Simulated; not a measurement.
Runs of the program on Co. Symmetry: P6_3/mmc, No. 194, hexagonal system. The conventional cell has a = 2.472 Å, b = 2.472 Å, c = 4.021 Å, α = 90.00°, β = 90.00°, γ = 120.00°. Co (site symmetry -6m2) has 12 Co at 2.47 Å as nearest neighbours.

| task | level | potentials or basis | spin | cutoff (eV) | smearing | other functionals evaluated on the density | basis error allowed | gap on the mesh (eV) | pressure (GPa) | moment (μB) | V0 of scaled cells (Å³/atom) | B0 (GPa) |
| --- | --- | --- | --- | --- | --- | --- | --- | --- | --- | --- | --- | --- |
| equation of state | PBE | all-electron LAPW, scalar-relativistic | collinear, ferromagnetic start | - | fermi-dirac 0.05 eV | - | 0.0005 eV/atom | - | - | - | 10.87 | 208 |
| single point | PBE+D4 | all-electron LAPW, point nuclei | collinear, antiferromagnetic start | 315 | fermi-dirac 0.05 eV | BLYP, PBEsol, PBE | 0.001 eV/atom | none | (a) | 3.21 | - | - |
| equation of state | r2SCAN | all-electron LAPW, scalar-relativistic | collinear, ferromagnetic start | - | fermi-dirac 0.05 eV | - | 0.001 eV/atom | - | - | - | 10.65 | 230 |
| projected density of states | SVWN5 | all-electron LAPW, scalar-relativistic | collinear, antiferromagnetic start | 339 | fermi-dirac 0.025 eV | - | 0.0005 eV/atom | - | -15.0 | (c) | - | - |
| equation of state | PBEsol | all-electron LAPW, scalar-relativistic | collinear, ferromagnetic start | - | fermi-dirac 0.05 eV | - | 0.001 eV/atom | - | - | - | (b) | 234 |
| single point | PBE | all-electron LAPW, scalar-relativistic | collinear, ferromagnetic start | 315 | fermi-dirac 0.05 eV | - | 0.001 eV/atom | none | 4.6 | 3.21 | - | - |

Alike in all rows: cell as given; k mesh 12 × 12 × 7.

Fill in the values left out.

(a) -1.5; (b) 10.36; (c) 3.09.

Caveats: the cell was scaled at fixed shape and fractional positions, which overstates the stiffness of a crystal with free parameters, most of all of layers and chains (some runs); pairwise dispersion overbinds metals, which lowers pressure and volume (some runs).

A k mesh can miss the band edges.

A gap of «none» marks a metal or a gap under the smearing width.

Not every run made on this cell is shown here.

Cost: 6 timed runs behind this (inputs of 2 atoms) took 12 s to 6.9 min of wall time each (median 2.1 min), on 2 threads of various AMD EPYC, Arm Neoverse and Intel Xeon processors. Of these: PBE single point, 12 s; PBE+D4 single point, 93 s; PBE equation of state, 2.7 min; PBEsol equation of state, 3.1 min; r2SCAN equation of state, 6.9 min. The times give a sense of scale, and aren't a controlled comparison. The hosts were shared, so the times are rough. The program was a development build.
